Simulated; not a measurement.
# Ta2O5 — 17O NMR of the central transition

Cell: a Materials Project structure (computed, not necessarily an observed phase).

```
Ta O
1.0
     3.84085    0.00000    0.00000
     0.00000   13.03732    0.00000
     0.00000    0.00000    3.87416
Ta O
4 10
Direct
  0.00000 0.14580 0.02271
  0.50000 0.35420 0.97729
  0.50000 0.64580 0.97729
  0.00000 0.85420 0.02271
  0.50000 0.18523 0.00206
  0.00000 0.31477 0.99794
  0.00000 0.68523 0.99794
  0.50000 0.81477 0.00206
  0.00000 0.85107 0.50765
  0.50000 0.64893 0.49235
  0.50000 0.35107 0.49235
  0.50000 0.50000 0.99500
  0.00000 0.00000 0.00500
  0.00000 0.14893 0.50765
```

Atoms are numbered from 1 in the order listed; like atoms form one site, named after its first atom.

All values are calculated (DFT, PBE, plane waves and PAW, with spin–orbit coupling, 420 eV cutoff, Γ-centred 5×2×5 k-points, Fermi–Dirac smearing 0.02 eV), not measured.

17O has I = 5/2 and Q = -25.58 mb (Pyykkö 2018); at 18.8 T its Larmor frequency is ν₀ = 108.6 MHz. Only the quadrupole interaction is simulated: positions count from each site's isotropic chemical shift, and J coupling is left out, as are shift anisotropy and dipolar coupling, which fast spinning averages.

The O sites: O5 (atoms 5, 6, 7, 8; 3 Ta at 1.99–2.21 Å); O9 (atoms 9, 10, 11, 14; 2 Ta at 1.88–2.00 Å, angle 178°); O12 (atoms 12, 13; 2 Ta at 1.90 Å, angle 176°).

Fitted components of the simulated spectrum:

```csv
component,|C_Q| (MHz),η
A,0.216,0.46
B,2.91,0.05
C,3.38,0.49
```

(1) Which site most likely gives which component?

## Answers

(1) By the calculation, A is O9, B is O12, C is O5. At O9 V_zz points along the line of its two bonds (within 10°). At O5 V_zz stands upright on the plane through its three neighbours (within 4°). Like point charges on the first shell alone (each adding as 1/d³) would give another order (O5 < O9 < O12): the covalent part of each bond and the atoms beyond the first shell count as well.

The run took 3 min of wall time (3 min of CPU time) and 1.2 GiB at its peak, on 1 thread of Arm Neoverse V2 (aarch64; 8 cores open to the job, memory cap 2.5 GiB, no GPU), a shared host with a load of 0.5 a core.
